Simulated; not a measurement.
All numbers below come from an electronic-structure code, DFT PBE, scalar-relativistic, plane waves, PAW. Settings: cutoff 420 eV, Γ-centred meshes spaced at most about 0.3 Å⁻¹, and about 0.25 Å⁻¹ or finer for metals (2π included), Gaussian smearing. No spin polarisation.

Temperature and zero-point effects are left out.

Compare these two cells of SnP₃, each relaxed at this level.

A.

```yaml
crystal:
  lattice:
    - [7.31745, 0.00000, 0.00000]
    - [-3.65872, 6.33710, 0.00000]
    - [0.00000, 0.00000, 3.30218]
  atoms:
    - { symbol: Sn, position: [0.33333, 0.66667, 0.25000] }
    - { symbol: Sn, position: [0.66667, 0.33333, 0.75000] }
    - { symbol: P, position: [0.29181, 0.14590, 0.25000] }
    - { symbol: P, position: [0.14590, 0.29181, 0.75000] }
    - { symbol: P, position: [0.85410, 0.14590, 0.25000] }
    - { symbol: P, position: [0.70819, 0.85410, 0.75000] }
    - { symbol: P, position: [0.85410, 0.70819, 0.25000] }
    - { symbol: P, position: [0.14590, 0.85410, 0.75000] }
```

B.

```yaml
crystal:
  lattice:
    - [-1.88968, 1.88968, 5.21238]
    - [1.88968, -1.88968, 5.21238]
    - [1.88968, 1.88968, -5.21238]
  atoms:
    - { symbol: Sn, position: [0.00000, 0.00000, 0.00000] }
    - { symbol: P, position: [0.74168, 0.74168, 0.00000] }
    - { symbol: P, position: [0.25832, 0.25832, 0.00000] }
    - { symbol: P, position: [0.50000, 0.50000, 0.00000] }
```

Task: Which form is favoured at zero pressure, and by what margin per atom?

Result: B is lower, by 92 meV/atom. A has space group P6_3/mmc (No. 194), 19.1 Å³/atom and no gap on its mesh; B has space group I4/mmm (No. 139), 18.6 Å³/atom and no gap. Even the lower one lies +0.20 eV/atom against the reference forms of the elements (uncorrected), so neither is stable at this level. In A, Sn is surrounded by 6 P at 2.89 Å, 2 Sn at 3.30 Å and 6 P at 3.67 Å; P has 4 P at 2.48 Å, 2 Sn at 2.89 Å, 4 P at 3.20–3.30 Å and 2 Sn at 3.67 Å. In B, Sn has 6 P at 2.67–2.69 Å; around P on a site of symmetry 4mm lie 1 P at 2.52 Å, 4 P at 2.68 Å and 1 Sn at 2.69 Å; P on a site of symmetry 4/mmm has 2 P at 2.52 Å and 4 Sn at 2.67 Å. Both come from invented guesses. The lowest form computed isn't among them: it has space group R-3m (No. 166), 21.6 Å³/atom, is reached from a cell as deposited in COD and lies 238 meV/atom below the best shown.

In I4/mmm an odd number of electrons in the primitive cell allows no gap without spin; a larger cell or a magnetic state could open one. Cells relaxed within their symmetry can be saddle points. Some candidate types were left out of the draw beforehand, so a known form may be missing.
